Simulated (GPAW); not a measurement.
# MoP (P-6m2) in GPAW: a series of runs

The runs below take MoP through single point, with PBE.

All numbers are computed with GPAW 26.7.0; they aren't measurements. Logs are shortened: lines on timing, memory, paths and dates and some standing lists are left out, and cuts for length are marked. The log counts tension as positive stress, the text compression.

### Step 1. The undisturbed crystal

The structure is hexagonal, space group P-6m2 (No. 187). Conventional cell: a = 3.223 Å, b = 3.223 Å, c = 3.191 Å, α = 90.00°, β = 90.00°, γ = 120.00°. Mo (site symmetry -6m2) is surrounded by 6 P at 2.45 Å. P (site symmetry -6m2) is surrounded by 6 Mo at 2.45 Å.

### Step 2. Single point, PBE (strain = 0.01)

File run.py:

```python
from ase.dft.bandgap import bandgap
from ase.io import read, write
from ase.units import GPa
from gpaw import GPAW, PW

atoms = read('POSCAR')

calc = GPAW(mode=PW(600),
            xc='PBE',
            kpts={'size': (10, 10, 8), 'gamma': True},
            occupations={'name': 'fermi-dirac', 'width': 0.05},
            nbands=20,
            convergence={'density': 1e-05, 'energy': 1e-05},
            maxiter=150,
            txt='gpaw.txt')
atoms.calc = calc
energy = atoms.get_potential_energy()
forces = atoms.get_forces()
stress = atoms.get_stress()
calc.write('gs.gpw')
write('result.traj', atoms)
print(f'Energy: {energy:.6f} eV')
print('Forces (eV/A):')
print(forces.round(4))
print('Stress (GPa):', (stress / GPa).round(3))
print('Fermi level:', round(calc.get_fermi_level(), 4), 'eV')
print(f'Gap: {bandgap(calc)[0]:.4f} eV, direct: {bandgap(calc, direct=True)[0]:.4f} eV')
```

File POSCAR:

```
MoP
1.0
    3.2230000000      0.0161150000      0.0000000000
   -1.5975440006      2.7831423764      0.0000000000
    0.0000000000      0.0000000000      3.1910000000
Mo P
1 1
Direct
    0.0000000000      0.0000000000      0.0000000000
    0.3333333333      0.6666666667      0.5000000000
```

Potentials or basis: GPAW PAW data sets (gpaw-data 1.2.1), pw.

The run is started by

```bash
$ OMP_NUM_THREADS=1 python run.py
```

gpaw.txt:

```text
__  _  _
 | _ |_)|_||  |
 |__||  | ||/\| - 26.7.0

Input parameters:
  mode=PW(ecut=600.0),
  convergence={'density': 1e-05, 'energy': 1e-05},
  kpts=MonkhorstPack(size=(10, 10, 8), gamma=True),
  maxiter=150,
  nbands=20,
  occupations=Occupations(name='fermi-dirac', width=0.05),
  xc=XC(name='PBE')

Diagonalizing LCAO Hamiltonian
Converting LCAO to pw mode

         P

       Mo

Atoms  # Å, Bohr magnetons
|   | symbol |        x |        y |        z |    initial magnetic moments |
|---|--------|----------|----------|----------|-----------------------------|
| 0 |     Mo | 0.000000 | 0.000000 | 0.000000 | ( 0.0000,  0.0000,  0.0000) |
| 1 |      P | 0.009304 | 1.860800 | 1.595500 | ( 0.0000,  0.0000,  0.0000) |

Unit cell  # Å
| periodic |         x |        y |        z |  lengths |     angles |
|----------|-----------|----------|----------|----------|------------|
|      yes |  3.223000 | 0.016115 | 0.000000 | 3.223040 |  90.000000 |
|      yes | -1.597544 | 2.783142 | 0.000000 | 3.209054 |  90.000000 |
|      yes |  0.000000 | 0.000000 | 3.191000 | 3.191000 | 119.569661 |

Number of symmetries: 2
Symmetry operations  # r_c * U_cc + t_c -> r_c
|   | kind |            matrix            |
|---|------|------------------------------|
| 0 |  E   |  1, 0, 0,  0, 1, 0,  0, 0, 1 |
| 1 |  σ   |  1, 0, 0,  0, 1, 0,  0, 0,-1 |

BZ-sampling:
  Number of BZ points: 800
  Number of IBZ points: 260

  Monkhorst-Pack size: [10, 10, 8]
  Monkhorst-Pack shift: [0.05, 0.05, 0.0625]

K-points  # in reciprocal-cell coordinates
|     |                                coordinates |     weight |
|-----|--------------------------------------------|------------|
|   0 | (  0.00000000,   0.00000000,   0.00000000) | 0.00125000 |
|   1 | (  0.00000000,   0.00000000,   0.12500000) | 0.00250000 |
|   2 | (  0.00000000,   0.00000000,   0.25000000) | 0.00250000 |
|   3 | (  0.00000000,   0.00000000,   0.37500000) | 0.00250000 |
|   4 | (  0.00000000,   0.00000000,   0.50000000) | 0.00125000 |
|   5 | (  0.00000000,   0.10000000,   0.00000000) | 0.00250000 |
|   6 | (  0.00000000,   0.10000000,   0.12500000) | 0.00500000 |
|   7 | (  0.00000000,   0.10000000,   0.25000000) | 0.00500000 |
|   8 | (  0.00000000,   0.10000000,   0.37500000) | 0.00500000 |
|   9 | (  0.00000000,   0.10000000,   0.50000000) | 0.00250000 |
| ... |                                            |            |
| 259 | (  0.50000000,   0.50000000,   0.50000000) | 0.00125000 |

Plane wave coefficients: 974
Cutoff: 600.0 eV

Spin-components: 1 (collinear spins)
Bands:           20
Projectors:      11
Spin-degeneracy: 2
Datatype:        complex128

Parallelization:
  kpt:    1
  domain: 1
  band:   1

Density:
  Valence electrons: 19.0
  Components: 1
  Grid points: [20 20 20]
  Charge: 0.0  # |e|

Potential:
  Grid points: [20 20 20]

species:
  Mo:
    name:    Molybdenum
    Z:       42.0
    valence: 14
    core:    28
    charge:  0.0  # [|e|]
    compensation charges:
      type: gauss
      rc: 0.38  # [Å]
      lmax: 2
    cutoffs:
      filter: 2.16  # [Å]
      core: 1.42  # [Å]
    projectors
    | kind |    occ | energy [eV] | rcut [Å] |
    |------|--------|-------------|----------|
    |   4s |  2.000 |     -64.307 |    1.238 |
    |   5s |  1.000 |      -4.084 |    1.238 |
    |   4p |  6.000 |     -38.491 |    1.296 |
    |   5p |  0.000 |      -1.044 |    1.296 |
    |   4d |  5.000 |      -3.754 |    1.296 |
    |    d |        |      23.458 |    1.296 |

    Using partial waves for Mo as LCAO basis

  P:
    name:    Phosphorus
    Z:       15.0
    valence: 5
    core:    10
    charge:  0.0  # [|e|]
    compensation charges:
      type: gauss
      rc: 0.30  # [Å]
      lmax: 2
    cutoffs:
      filter: 1.69  # [Å]
      core: 1.81  # [Å]
    projectors
    | kind |    occ | energy [eV] | rcut [Å] |
    |------|--------|-------------|----------|
    |   3s |  2.000 |     -13.968 |    0.953 |
    |   3p |  3.000 |      -5.506 |    0.953 |
    |    s |        |      13.244 |    0.953 |
    |    p |        |      21.705 |    0.953 |
    |    d |        |       0.000 |    0.953 |

    Using partial waves for P as LCAO basis

Reference energy: -119436.986290  # eV

eigensolver:
  PPCG
  Converge bands: occupied
  niter=2

density mixing:
  MSR1-Mixer
  Pratt-step length: 0.05
  Maximum mixing coefficient: 0.75
  Old densities: 10
  SVD Regularization: 0.005
  Good broyden scale: 1.0
  Trust region scale: 1.0
  Backstep threshold: 4.0
  History deletion threshold: 6.0
  Fourier metric: weight=20.0, sigma=0.015

occupation numbers:
  Fermi-Dirac:
    width: 0.0500  # eV

poisson solver:
  ecut: 4800.0  # eV

xc functional:
  name: PBE with 2 nearest neighbor stencil

convergence criteria:
- Maximum integral of absolute [dens]ity change: 1e-05 electrons / valence electron
- Maximum [total energy] change in last 3 cyles: 1e-05 eV / valence electron
- Maximum integral of absolute [eigenst]ate change: 4e-08 eV^2 / valence electron
maximum number of iterations: 150

SCF iterations
|iter     | |      energy | eigst |  dens |
|---------|-|-------------|-------|-------|
|iter:   1| |  -19.126196 | +0.53 |       |
|iter:   2| |  -18.787354 | -1.89 | -0.98 |
|iter:   3| |  -17.972165 | -1.27 | -1.05 |
|iter:   4| |  -17.965668 | -2.90 | -1.64 |
|iter:   5| |  -17.967450 | -3.12 | -1.91 |
|iter:   6| |  -17.967528 | -4.57 | -2.59 |
|iter:   7| |  -17.967520c| -5.77 | -3.36 |
|iter:   8| |  -17.967520c| -7.45c| -4.09 |
|iter:   9| |  -17.967520c| -7.53c| -4.82 |
|iter:  10| |  -17.967520c| -8.55c| -5.52c|

Converged in 10 steps
Energy contributions relative to reference atoms: (reference = -119436.986290)

Energy contributions:
  Kinetic:          -3.723339
  Coulomb:           0.293762
  Zero:             -0.322507
  External:          0.000000
  Xc:              -14.213302
  Entropy:          -0.004270
  Spinorbit:         0.000000
  ----------------------------
  Free energy:     -17.969655
  Extrapolated:    -17.967520

dipole moment: (-7.890107, -9.366291, -11.889275)  # |e|*Ang

Fermi level: 12.434
Eigenvalues  # (at kpt = [0.000, 0.000, 0.000])
| band index |      eig [eV] | occ [0-2] |
|------------|---------------|-----------|
|          0 |       -48.798 |     2.000 |
|          1 |       -22.992 |     2.000 |
|          2 |       -22.776 |     2.000 |
|          3 |       -22.766 |     2.000 |
|          4 |        -1.464 |     2.000 |
|          5 |         8.305 |     2.000 |
[... 9 lines left out ...]
|         15 |        21.414 |     0.000 |
|         16 |        21.484 |     0.000 |
|        ... |               |           |
|         19 |        30.775 |     0.000 |

No gap
No difference between direct/indirect transitions

Forces  # eV/Ang
|        x |        y |       z |
|----------|----------|---------|
| -0.07583 |  0.00085 | 0.00000 |  # Mo   0
|  0.07582 | -0.00084 | 0.00000 |  # P    1

Stress tensor  # eV/Ang^3
|         x |         y |         z |
|-----------|-----------|-----------|
| -0.019756 |  0.008747 |  0.000000 |
|  0.008747 | -0.019834 |  0.000000 |
|  0.000000 |  0.000000 | -0.016205 |

# Writing to gs.gpw (mode='')
```

It took 84 s on 1 thread of Arm Neoverse V1, shared host; peak memory 0.27 GiB.

Results:

```
Free energy            : -17.9697 eV
Pressure               : 3.0 GPa
Largest force          : 0.076 eV/Å
Band gap on the k mesh : none (metal or under the smearing width)
```

Forces on the atoms (eV/Å):
```
Mo  -0.076  0.001  0.000
P    0.076 -0.001  0.000
```

Caveat: the density grid can change from cell to cell, which puts small steps into energies and stress.

### Step 3. Single point, PBE (strain = -0.02)

Changes to run.py since step 2:

```diff
@@ -1,3 +1,4 @@
+from ase import Atoms
 from ase.dft.bandgap import bandgap
-from ase.io import read, write
+from ase.io import write
 from ase.units import GPa
@@ -5,3 +6,9 @@
 
-atoms = read('POSCAR')
+atoms = Atoms(['Mo', 'P'],
+              cell=[[3.223, -0.03223, 0.0],
+                    [-1.6394119988, 2.8073148764, 0.0],
+                    [0.0, 0.0, 3.191]],
+              scaled_positions=[[0.0, 0.0, 0.0],
+                                [0.3333333333, 0.6666666667, 0.5]],
+              pbc=True)
```

Potentials or basis: GPAW PAW data sets (gpaw-data 1.2.1), pw.

The run is started by

```bash
$ OMP_NUM_THREADS=1 python run.py
```

Run time: 62 s. Hardware: 1 thread of Arm Neoverse V2, shared host; peak memory 0.26 GiB.

The run converged. Its results:

```yaml
Free_energy: -17.9658 eV
Pressure: 3.0 GPa
Largest_force: 0.152 eV/Å
Band_gap_on_the_k_mesh: none (metal or under the smearing width)
```

Forces on the atoms (eV/Å):
```
Mo   0.152  0.003  0.000
P   -0.152 -0.003  0.000
```

Stress tensor (GPa, compression positive):
```
3.21 2.80 0.00
2.80 3.26 0.00
0.00 0.00 2.63
```

Levels at points of the mesh, in eV from the Fermi level:
```
           k point  band 7  band 8  band 9  band 10  band 11  band 12  band 13  band 14
(0.00, 0.00, 0.00)   -3.38   -3.14   -0.71     0.28     0.32     4.03     4.23     5.61
(0.00, 0.00, 0.50)   -2.72   -2.64   -1.76    -1.53     1.31     2.82     3.08     7.93
(0.00, 0.50, 0.00)   -3.89   -3.69   -1.27    -0.41     1.69     2.37     4.65     6.16
(0.00, 0.50, 0.50)   -5.29   -4.38   -1.03     1.41     1.82     3.55     5.09     6.17
(0.50, 0.00, 0.00)   -3.89   -3.67   -1.39    -0.46     1.69     2.37     4.63     6.17
(0.50, 0.00, 0.50)   -5.28   -4.50   -0.93     1.46     1.83     3.50     5.18     6.18
(0.50, 0.50, 0.00)   -3.89   -3.71   -1.15    -0.35     1.73     2.33     4.67     6.13
(0.50, 0.50, 0.50)   -5.28   -4.26   -1.12     1.38     1.79     3.59     5.00     6.19
```

Caveat: the density grid can change from cell to cell, which puts small steps into energies and stress.
